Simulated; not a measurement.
The system is YBrO.

```
Y Br O
1.0
     3.84087    0.00000    0.00000
     0.00000    3.84087    0.00000
     0.00000    0.00000    8.64318
Y Br O
2 2 2
Direct
  0.50000 0.00000 0.86981
  0.00000 0.50000 0.13019
  0.50000 0.00000 0.32122
  0.00000 0.50000 0.67878
  0.50000 0.50000 0.00000
  0.00000 0.00000 0.00000
```

The cell comes from a database or a generator and needn't be the stable form of this composition.

```yaml
Program: an electronic-structure code
Task: single point
Functional: PBE
Potentials_or_basis: built-in PAW
Cutoff: "420 eV (not typed: the program's choice for these potentials)"
k_mesh: 7 × 7 × 3
Occupations: fermi-dirac, width 0.05 eV
Spin: no spin polarisation
```

On this cell: pressure 1.3 GPa; largest force 0.084 eV/Å; band gap on the k mesh 4.53 eV, direct.

The same run follows on a disturbed copy (atoms moved at random, drawn with an rms of 0.05 Å):

```xyz
6
Lattice="3.8409 0.0000 0.0000 0.0000 3.8409 0.0000 0.0000 0.0000 8.6432" Properties=species:S:1:pos:R:3 pbc="T T T"
Y     1.9115    0.0660    7.5106
Y     0.0307    1.9413    1.1496
Br    1.9136    0.0121    2.7645
Br   -0.0293    1.9051    5.8671
O     1.8891    1.9547   -0.0633
O    -0.0254    0.0357    0.0066
```

What changes?

The energy moves by +8.1 meV/atom; pressure 1.0 GPa; largest force 0.785 eV/Å; band gap on the k mesh 4.45 eV, direct.

Forces on the atoms (eV/Å):
```
Y   -0.077 -0.293 -0.230
Y   -0.331  0.122 -0.643
Br  -0.005  0.014  0.124
Br   0.007  0.051 -0.203
O    0.258  0.164  0.723
O    0.148 -0.059  0.228
```

Stress tensor (GPa, compression positive):
```
 0.68  0.00 -0.41
 0.00  1.26  0.49
-0.41  0.49  1.08
```

Caveats: odd divisions of the mesh miss points on the zone boundary, where band edges often lie, so the gap on the mesh can be too wide; this functional lacks dispersion, which binds the layers, so the pressure and a relaxed spacing across them are unreliable (some runs).

A k mesh can miss the band edges.

Of two timed runs behind this (PBE single point; inputs of 6 atoms), the shorter needed 2.3 s of wall time and the longer 12 s, on 2 threads of Arm Neoverse V1. Launch command: `dft run input.yaml --threads 2 --pin off --max-ram 5120MiB --backend cpu --events-out ev --progress --plain --runs-dir out`. The hosts were shared, so the times are rough. The program was a development build.
